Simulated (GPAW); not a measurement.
TaSe2:

```xyz
3
Lattice="3.5098 0.0000 0.0000 -1.7549 3.0396 0.0000 0.0000 0.0000 6.5996" Properties=species:S:1:pos:R:3 pbc="T T T"
Ta    0.0000    0.0000    0.0000
Se    0.0000    2.0264    1.6275
Se    1.7549    1.0132    4.9721
```

The cell is a database's computed one.

```yaml
Program: GPAW 26.7.0
Task: relaxation of cell and atoms
Functional: PBE
Dispersion: D3(BJ)
Potentials_or_basis: GPAW PAW data sets (gpaw-data 1.2.1)
Cutoff: 600 eV
Basis: pw
k_mesh: 9 × 9 × 4
Occupations: fermi-dirac, width 0.05 eV
Spin: no spin polarisation
```

At the start: pressure -1.5 GPa; volume 23.47 Å³/atom.

**Question.** How do energy, volume and symmetry change on relaxing?

**Answer.** Over 10 steps the energy falls by 31.3 meV/atom and the volume is 20.98 Å³/atom (-10.6 %); space group P-3m1 (No. 164, to 0.05 Å).

Step by step:
```
step  energy change (eV)  largest force (eV/Å)  pressure (GPa)  volume (Å³)
   1              0.0000                0.3359           -1.49        70.41
   2             -0.0060                0.3054           -1.52        70.19
   3             -0.0554                0.0769           -1.33        66.65
   4             -0.0582                0.0408           -0.92        66.24
   5             -0.0645                0.1614            0.61        65.12
   6             -0.0668                0.1944            0.88        64.80
   7             -0.0815                0.2865            2.03        62.85
   8             -0.0890                0.2161            1.61        62.47
   9             -0.0935                0.0530            0.28        62.88
  10             -0.0938                0.0062            0.02        62.95
```

Final structure:
```yaml
crystal:
  lattice:
    - [3.43624, 0.00000, 0.00000]
    - [-1.71812, 2.97587, 0.00000]
    - [0.00000, 0.00000, 6.15612]
  atoms:
    - { symbol: Ta, position: [0.00000, 0.00000, 0.00000] }
    - { symbol: Se, position: [0.33333, 0.66667, 0.27176] }
    - { symbol: Se, position: [0.66667, 0.33333, 0.72824] }
```

Caveat: the real-space grid changes only in steps as the cell moves.

Run time: the PBE+D3(BJ) cell relaxation behind this (3 atoms in its input) took 4.6 min on one thread of Arm Neoverse V2. The host was shared with other jobs, which can slow a run.
